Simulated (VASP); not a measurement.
**SiO2 under changes of volume**

One of the cells (12.578 Å³/atom); the others are scaled copies at fixed shape and fractional positions:

```
CELL_PARAMETERS angstrom
4.91181 0.00000 0.00000
-2.45590 4.25375 0.00000
0.00000 0.00000 5.41781
ATOMIC_POSITIONS crystal
Si 0.46552 0.00000 0.33333
Si 0.00000 0.46552 0.66667
Si 0.53448 0.53448 0.00000
O 0.86456 0.58981 0.88731
O 0.72525 0.13544 0.55398
O 0.41019 0.27475 0.22065
O 0.13544 0.72525 0.44602
O 0.58981 0.86456 0.11269
O 0.27475 0.41019 0.77935
```

The cell comes from a database or a generator and needn't be the stable form of this composition.

| Quantity | Value |
| --- | --- |
| Program | VASP 6.6.1 |
| Functional | PBE |
| Dispersion | D3(BJ) |
| Potentials or basis | VASP PAW PBE potentials, release 64 (Si, O) |
| Cutoff | 520 eV |
| k mesh | 6 × 6 × 4 |
| Occupations | gaussian, width 0.02 eV |
| Spin | no spin polarisation |

```tsv
volume (Å³/atom)	energy over the lowest point (meV/atom)	pressure (GPa)	gap on the mesh (eV)	largest force (eV/Å)
12.074	14.38	8.7	6.16	0.493
12.326	3.86	4.3	6.00	0.238
12.578	0.00	0.3	5.84	0.003
12.829	?	?	?	?
13.081	9.65	-6.6	5.52	0.412
```

Problem. What does the run at 12.829 Å³/atom give?

Solution. Energy over the lowest point 2.12 meV/atom; pressure -3.4 GPa; gap on the mesh 5.68 eV; largest force 0.213 eV/Å.

Worked out: A Birch-Murnaghan fit of order 2 (a polynomial in V^(-2/3)) to the other rows has its minimum at 12.61 Å³/atom with B0 = V·E''(V) = 188 GPa at fixed shape and positions, which overstates the stiffness. It gives 2.11 meV/atom at 12.829 Å³/atom, against the run's 2.12, and -dE/dV = -3.1 GPa, against -3.4. A straight line through the other rows of the gap, of slope -8 eV per unit of ln V, gives 5.68 eV, against the run's 5.68.

Energies are extrapolated to zero smearing.

A mesh can miss the band edges.

Cost: 5 timed runs behind this (PBE+D3(BJ) equation of state; inputs of 9 atoms) took 17 to 23 s of wall time each (median 21 s), on 4 MPI ranks of Intel Xeon Platinum 8259CL (Skylake/Cascade Lake). Launch command: `mpirun -np 4 vasp_std > vasp.out`. The hosts were shared, so the times are rough.
